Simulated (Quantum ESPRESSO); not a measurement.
NiTe (Imgreite) under changes of volume

One of the cells (18.150 Å³/atom); the others are scaled copies at fixed shape and fractional positions:

```
Te Ni
1.0
     3.95700    0.00000    0.00000
    -1.97850    3.42686    0.00000
     0.00000    0.00000    5.35400
Te Ni
2 2
Direct
  0.66667 0.33333 0.75000
  0.33333 0.66667 0.25000
  0.00000 0.00000 0.50000
  0.00000 0.00000 0.00000
```

| Item | Value |
| --- | --- |
| Program | Quantum ESPRESSO 7.5 |
| Functional | PBE |
| Potentials or basis | SSSP 1.3 efficiency PBE |
| Cutoff | 748 eV |
| Density cutoff | 5987 eV |
| k mesh | 8 × 8 × 5 |
| Occupations | fermi-dirac, width 0.05 eV |
| Spin | collinear spin, ferromagnetic start |
| Starting moments | [0.0, 0.0, 1.0, 1.0] μB |

```csv
volume (Å³/atom),energy over the lowest point (meV/atom),pressure (GPa)
17.061,65.72,12.9
17.424,40.09,9.6
17.787,21.41,6.8
18.150,8.94,4.2
18.513,?,?
18.876,0.00,-0.2
19.239,2.37,-2.0
```

Task: What does the run at 18.513 Å³/atom give?

Result: Energy over the lowest point 2.01 meV/atom; pressure 1.9 GPa.

Worked out: A Birch-Murnaghan fit of order 3 (a polynomial in V^(-2/3)) to the other rows has its minimum at 18.85 Å³/atom with B0 = V·E''(V) = 101 GPa and B' = 5.0 at fixed shape and positions, which overstates the stiffness. It gives 2.01 meV/atom at 18.513 Å³/atom, against the run's 2.01, and -dE/dV = 1.9 GPa, against 1.9.

Energies are extrapolated to zero smearing.

Timing: 7 timed runs behind this (PBE single point; inputs of 4 atoms) took 2.1 to 3.1 min of wall time each (median 2.2 min), on 2 MPI ranks of Arm Neoverse V1. Launch command: `OMP_NUM_THREADS=1 mpirun -n 2 pw.x -nk 2 -in pw.in > pw.out`. The hosts were shared with other jobs.
